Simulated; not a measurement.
Crystal: KCoF3.

```
Co K F
1.0
     4.07100    0.00000    0.00000
     0.00000    4.07100    0.00000
     0.00000    0.00000    4.07100
Co K F
1 1 3
Direct
  0.50000 0.50000 0.50000
  0.00000 0.00000 0.00000
  0.50000 0.50000 0.00000
  0.50000 0.00000 0.50000
  0.00000 0.50000 0.50000
```

Base run:

* Program: an electronic-structure code
* Functional: PBE
* Potentials or basis: built-in PAW
* Cutoff: 420 eV (not typed: the program's choice for these potentials)
* k mesh: 6 × 6 × 6
* Occupations: fermi-dirac, width 0.05 eV
* Spin: collinear spin, ferromagnetic start
* Starting moments: [3.0, 0.0, 0.0, 0.0, 0.0] μB
* Fixed moment: 3 μB

Its results: pressure 2.2 GPa; site moments Co +2.57; K -0.00; F +0.09 μB.

Q: After a change of settings the same cell gave: pressure 7.6 GPa; site moments Co +2.95; K +0.03; F +0.18 μB. Which change was it?
A. fixed moment from 3 μB to 2.5 μB; moments at the start from [3.0, 0.0, 0.0, 0.0, 0.0] to [2.5, 0.0, 0.0, 0.0, 0.0]
B. fixed moment from 3 μB to 1.5 μB; moments at the start from [3.0, 0.0, 0.0, 0.0, 0.0] to [1.5, 0.0, 0.0, 0.0, 0.0]
C. fixed moment from 3 μB to 2 μB; moments at the start from [3.0, 0.0, 0.0, 0.0, 0.0] to [2.0, 0.0, 0.0, 0.0, 0.0]
D. fixed moment from 3 μB to 4 μB; moments at the start from [3.0, 0.0, 0.0, 0.0, 0.0] to [4.0, 0.0, 0.0, 0.0, 0.0]

A: D.

Caveats: the total moment is fixed, so each spin has its own Fermi level; a cell with one magnetic atom can't hold antiferromagnetic order, which such compounds often take; the thresholds are loose for stress.

Timing: 7 timed runs behind this (PBE single point; inputs of 5 atoms) took 4.5 to 5.9 s of wall time each (median 5 s), on 2 threads of Intel Xeon Platinum 8259CL (Skylake/Cascade Lake). Launch command: `dft run input.yaml --threads 2 --pin off --max-ram 5632MiB --backend cpu --events-out ev --progress --plain --runs-dir out`. The hosts were shared with other jobs. The program was a development build.
